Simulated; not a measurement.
# CdAg: squeezing one contact

An exercise on one series of results from a longer session: the logs are not shown, and one member is left open.

Program: an electronic-structure code. Level of theory: DFT PBE, with the methods named in each step. These are calculated values, not measurements.

## Starting point

Symmetry: Pm-3m, No. 221, cubic system. The conventional cell has a = 3.330 Å, b = 3.330 Å, c = 3.330 Å, α = 90.00°, β = 90.00°, γ = 90.00°. Cd (site symmetry m-3m) has 8 Ag at 2.88 Å as nearest neighbours. Around Ag (site symmetry m-3m) lie 8 Cd at 2.88 Å.

As a file:

```cif
data_structure
_symmetry_space_group_name_H-M 'Pm-3m'
_symmetry_Int_Tables_number 221
_cell_length_a 3.3300
_cell_length_b 3.3300
_cell_length_c 3.3300
_cell_angle_alpha 90.000
_cell_angle_beta 90.000
_cell_angle_gamma 90.000
_cell_volume 36.93
loop_
_atom_site_label
_atom_site_type_symbol
_atom_site_symmetry_multiplicity
_atom_site_Wyckoff_symbol
_atom_site_fract_x
_atom_site_fract_y
_atom_site_fract_z
_atom_site_occupancy
Cd1 Cd 1 b 0.50000 0.50000 0.50000 1
Ag1 Ag 1 a 0.00000 0.00000 0.00000 1
```

The file gives the conventional cell by its symmetry; the runs use the cell typed in the input.

Atoms are numbered in the order of the input: Cd1, Ag2.

The first run:

Input file input.yaml:

```yaml
crystal:
  lattice:
    - [3.33, 0.0, 0.0]
    - [0.0, 3.33, 0.0]
    - [0.0, 0.0, 3.33]
  atoms:
    - { symbol: Cd, position: [0.5, 0.5, 0.5] }
    - { symbol: Ag, position: [0.0, 0.0, 0.0] }
kpoints:
  mp_grid: { grid: [9, 9, 9] }
scf:
  occupations: { method: fermi_dirac, width: 0.05 }
hamiltonian:
  xc: pbe
  pseudopotentials: { kind: all_electron, lapw: { basis_error: 0.001 } }
output:
  forces: true
  stress: true
  eigenvalues: true
  populations: true
```

Command:

```
> dft run input.yaml --threads 1 --pin off --max-ram 2048MiB --backend cpu --events-out ev --progress --plain --runs-dir out
```

Among the steps run: The bond as given, LAPW; Shortest bond scaled by 1, norm-conserving; Shortest bond scaled by 1.1, LAPW; Shortest bond scaled by 1.1, crystal datasets; Shortest bond scaled by 0.82, LAPW; Shortest bond scaled by 0.7, LAPW; Shortest bond scaled by 0.64, LAPW; Shortest bond scaled by 0.64, norm-conserving.

One of the session's tables, all rows but one given; the rest of the session is left out.

```
             method  length (Å)  F from the given length (eV/cell)  force along the bond (eV/Å)  pressure (GPa)  largest force (eV/Å)
               LAPW       1.846                              7.660                       31.919           92.94                31.919
               LAPW       2.019                              3.693                       15.809           52.36                15.809
               LAPW       2.365                              0.753                        3.870           16.44                 3.870
               LAPW       2.884                              0.000                        0.000            4.48                 0.000
               LAPW       3.172                              0.183                       -1.408            7.68                 1.408
                PAW       1.846                              7.655                       31.847           92.76                31.847
                PAW       2.019                              3.690                       15.815           52.38                15.815
                PAW       2.365                              0.752                        3.866           16.43                 3.866
                PAW       2.884                              0.000                        0.000            4.49                 0.000
                PAW       3.172                                  ?                            ?               ?                     ?
PAW (source dft)       1.846                                  –                       31.887           92.88                31.887
   crystal datasets       3.172                                  –                       -1.409            7.68                 1.409
    norm-conserving       1.846                              7.663                       31.914           92.96                31.914
    norm-conserving       2.884                              0.000                        0.000            4.50                 0.000
```

Q: Estimate the row for PAW, 3.172 from the others.

As computed: F from the given length (eV/cell): 0.183; force along the bond (eV/Å): -1.408; pressure (GPa): 7.69; largest force (eV/Å): 1.408.

Limits of these values: Warnings in the runs' records: gradients without spin orbit, crystal datasets made.

Time and hardware: 14 timed runs behind this (inputs of 2 atoms) took 1.8 s to 2.9 min of wall time each (median 10 s), on one thread of Arm Neoverse V2. The hosts were shared, and the program was a development build.
